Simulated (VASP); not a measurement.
Crystal: VN.

```
V N
1.0
     0.00000    2.06400    2.06400
     2.06400    0.00000    2.06400
     2.06400    2.06400    0.00000
V N
1 1
Direct
  0.00000 0.00000 0.00000
  0.50000 0.50000 0.50000
```

```yaml
Program: VASP 6.6.1
Task: relaxation of cell and atoms
Functional: PBEsol
Potentials_or_basis: VASP PAW PBE potentials, release 64 (V_sv, N)
Cutoff: 600 eV
k_mesh: 16 × 16 × 16
Occupations: methfessel-paxton, width 0.1 eV
Spin: no spin polarisation
```

At the start: pressure -12.3 GPa; volume 8.79 Å³/atom.

Question: How do energy, volume and symmetry change on relaxing?

Answer: Over 4 steps the energy falls by 13.4 meV/atom and the volume is 8.46 Å³/atom (-3.8 %); space group Fm-3m (No. 225, to 0.05 Å).

Step by step:
```
step  energy change (eV)  largest force (eV/Å)  pressure (GPa)  volume (Å³)
   1              0.0000                0.0000          -12.32        17.59
   2              0.0431                0.0000           23.79        15.92
   3             -0.0267                0.0000           -0.21        16.92
   4             -0.0267                0.0000            0.02        16.91
```

Final structure:
```
V N
1.0
     0.00000    2.03726    2.03726
     2.03726    0.00000    2.03726
     2.03726    2.03726    0.00000
V N
1 1
Cartesian
  4.0745 4.0745 4.0745
  2.0373 2.0373 2.0373
```

Caveat: the PAW data sets were made with another functional, which shifts forces and pressure a little; the run has no spin polarisation.

Cost: the PBEsol cell relaxation behind this (2 atoms in its input) needed 57 s of wall time on one MPI rank of Intel Xeon Platinum 8488C (Sapphire Rapids). The command was `mpirun -np 1 vasp_std > vasp.out`. The host was shared with other jobs, which can slow a run.
